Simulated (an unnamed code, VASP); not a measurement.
## One calculation of NbSi, two programs

```
Nb Si
1.0
     2.93733    0.00000    0.00000
     0.00000    2.93733    0.00000
     0.00000    0.00000    3.62547
Nb Si
1 1
Cartesian
  1.4687 1.4687 1.8127
  0.0000 0.0000 0.0000
```

Alike in both runs: functional PBE; k mesh 14 × 14 × 12; occupations gaussian, width 0.1 eV; no spin polarisation.

The unnamed code relaxed the structure, and its values are those at the end. VASP's run is a single point on that final structure, the one shown.

```csv
,VASP,unnamed code
version,VASP 6.6.1,unnamed code
potentials or method,"VASP PAW PBE potentials, release 64 (Nb_sv, Si)","scalar-relativistic, plane waves, PAW"
plane-wave cutoff (eV),520,420
valence electrons in the cell,17,17
```

```tsv
	VASP	unnamed code	unnamed code less VASP
gap on the k mesh at the Fermi level (eV)	none	none	-
pressure (GPa)	-0.3	-0.1	+0.27
```

A gap of «none» marks a metal or a gap that the smearing closes.
